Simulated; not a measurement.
# A series in volume per atom on NbIr₃

All results are calculated. Periodic Kohn-Sham DFT of a crystal at fixed atoms; pressure and stress are positive in compression; the energy is the free energy less that of spherical unpolarised free atoms; site moments are those in the method's own spheres, positive along +z.

Cell of the first row (space group Pm-3m, No. 221):
```
CELL_PARAMETERS angstrom
3.81060 0.00000 0.00000
0.00000 3.81060 0.00000
0.00000 0.00000 3.81060
ATOMIC_POSITIONS crystal
Nb 0.00000 0.00000 0.00000
Ir 0.00000 0.50000 0.50000
Ir 0.50000 0.00000 0.50000
Ir 0.50000 0.50000 0.00000
```

Settings of every row: method frozen-core PAW; functional LDA; relativity scalar; k mesh 9x9x9; filling fermi-dirac; smearing width 0.03 eV; wave cutoff 420 eV; paw set soft_2.

Atom start moment: 0 on all atoms.

Limits: PAW files made with PBE; no spin-orbit coupling on heavy atoms.

| row | volume per atom (Å³) | pressure (GPa) |
| --- | --- | --- |
| 1 | 13.833 | 15.67 |
| 2 | 14.422 | ? |
| 3 | 14.716 | -7.664 |
| 4 | 14.863 | -10.811 |
| 5 | 15.305 | -19.207 |

Question: what pressure should row 2 give?

Worked fit of pressure. Take u = (V_r/V)^(2/3) − 1 with V_r = 14.79 Å³ an atom, which is twice the finite (Eulerian) strain; such expansions in the strain, on which the Birch-Murnaghan equation of state is built, carry the rest volume and the bulk modulus. The shown rows have u = 0.04561, 0.00335, -0.00328, -0.02256. Least squares give pressure = −9.2716 + 475.605 × u + 1561.85 × u² GPa; a straight line predicts inner rows, each left out in turn, worse (root mean square 1 against 0.0072 GPa). The rows lie off it by 0.000, -0.003, 0.004, -0.001. The pressure vanishes at u = 0.0184, or V = 14.39 Å³ an atom, and there the bulk modulus at fixed shape and fractions is B = −V dP/dV = (2/3)(1 + u) dP/du = 362 GPa. The withheld row has u = 0.01694, so the fit gives −9.2716 + 475.605 × (0.01694) + 1561.85 × (0.01694)² = -0.767 GPa.

The calculation gave -0.78 GPa. The fit lies 0.013 GPa (1.7 % of the value, 0.037 % of the column's range) above it; its largest miss of a shown row is 0.004 GPa.

Cost: 5 timed runs behind this (inputs of 4 atoms) took 5.7 to 28 s of wall time each (median 6.7 s), on one thread of Arm Neoverse V2. Launch command: `dft run input.yaml --threads 1 --pin off --max-ram 4096MiB --backend cpu --events-out ev --progress --plain --runs-dir out`. The hosts were shared with other jobs. The program was a development build.
